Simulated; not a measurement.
Computed with an electronic-structure code, not measured. Plane-wave DFT: an element X is put into a periodic supercell of the crystal below and the atoms relax. X is one of the candidates, and is told by the neutral defect's formation energy over the elements (uncorrected), its moments where the run had spin, and its relaxed neighbours, eight at most.

```
cell
1.0
    -2.0830    2.0830    7.7259
     2.0830   -2.0830    7.7259
     2.0830    2.0830   -7.7259
Gd Sc Si
2 2 2
Direct
  0.6780 0.6780 0.0000
  0.3220 0.3220 0.0000
  0.0000 0.5000 0.5000
  0.5000 0.0000 0.5000
  0.8747 0.8747 0.0000
  0.1253 0.1253 0.0000
```

host atoms in supercell: 24
functional: PBEsol
wave cutoff: 420 eV
k mesh: 3, 3, 3
k shift: 0, 0, 0 mesh steps
gaussian smearing: 0.05 eV
start displacement: 0 angstrom
electrons started on: no chosen atoms
candidate elements: Ca, Y, Ba, La, Yb, Lu
found formation energy: 0.349 eV
found moment change of cell: -8.13 muB
found absolute moment of cell: 55.6 muB
found largest move from host sites: 0.022 angstrom
found added atom moment: 0.01 muB

```csv
supercell vector,supercell times a (host cell vectors),supercell times b (host cell vectors),supercell times c (host cell vectors)
A,-1,0,0
B,0,-2,-2
C,2,0,2
```

```tsv
change element	change kind	change place a (host cell vectors)	change place b (host cell vectors)	change place c (host cell vectors)
X	on Gd	0.678	-0.322	1
```

```json
{"found neighbour element": "Si", "found neighbour distance (angstrom)": "3.049"}
{"found neighbour element": "Si", "found neighbour distance (angstrom)": "3.058"}
{"found neighbour element": "Si", "found neighbour distance (angstrom)": "3.058"}
{"found neighbour element": "Si", "found neighbour distance (angstrom)": "3.058"}
{"found neighbour element": "Si", "found neighbour distance (angstrom)": "3.06"}
{"found neighbour element": "Sc", "found neighbour distance (angstrom)": "3.421"}
{"found neighbour element": "Sc", "found neighbour distance (angstrom)": "3.421"}
{"found neighbour element": "Sc", "found neighbour distance (angstrom)": "3.423"}
```

Task: Which element is X?

Result: Yb.

Caveats: Gd without a U keeps its half-filled shell, but its 4f levels lie too near the Fermi level; the atoms kept the symmetry of the start, so a distorted state could lie lower; open f or d shells may hold a state above the lowest; the supercell is small.

Wall times: PBEsol single point (24 atoms), 60 s; PBEsol cell relaxation (6 atoms), 1.8 min; PBEsol relaxation (24 atoms), 4.8 min. They ran on 8 threads of Arm Neoverse V2. Launch command: `dft run input.yaml --threads 8 --pin off --max-ram 14336MiB --backend cpu --events-out ev --progress --plain --runs-dir out`. Each time covers all that its run computed. The machines were shared with other jobs. The program was a development build.
